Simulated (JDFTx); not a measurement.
NbRu under changes of volume

One of the cells (16.139 Å³/atom); the others are scaled copies at fixed shape and fractional positions:

```
Ru Nb
1.0
     3.18400    0.00000    0.00000
     0.00000    3.18400    0.00000
     0.00000    0.00000    3.18400
Ru Nb
1 1
Direct
  0.50000 0.50000 0.50000
  0.00000 0.00000 0.00000
```

- Program: JDFTx 1.7.0 (patched build)
- Functional: PBE
- Potentials or basis: PseudoDojo-SR-PBE-0.5-standard
- Cutoff: 1143 eV
- Density cutoff: 4572 eV
- k mesh: 8 × 8 × 8
- Occupations: fermi-dirac, width 0.05 eV
- Spin: no spin polarisation

| volume (Å³/atom) | energy over the lowest point (meV/atom) | pressure (GPa) |
| --- | --- | --- |
| 15.171 | ? | ? |
| 15.494 | 12.18 | 8.2 |
| 15.817 | 1.08 | 3.0 |
| 16.139 | 0.00 | -1.7 |
| 16.462 | 7.94 | -6.0 |
| 16.785 | 23.98 | -9.8 |
| 17.108 | 47.31 | -13.2 |

Question: What does the run at 15.171 Å³/atom give?

Answer: Energy over the lowest point 34.42 meV/atom; pressure 14.1 GPa.

Worked out: A Birch-Murnaghan fit of order 3 (a polynomial in V^(-2/3)) to the other rows has its minimum at 16.01 Å³/atom with B0 = V·E''(V) = 231 GPa and B' = 4.3. It gives 34.47 meV/atom at 15.171 Å³/atom, against the run's 34.42, and -dE/dV = 14.0 GPa, against 14.1.

Energies are extrapolated to zero smearing.

Run times: 7 timed runs behind this (PBE equation of state; inputs of 2 atoms) took 64 to 72 s of wall time each (median 69 s), on one thread of Arm Neoverse V2. Launch command: `jdftx -c 1 -i NbRu.in -o NbRu.out`. The hosts were shared with other jobs.
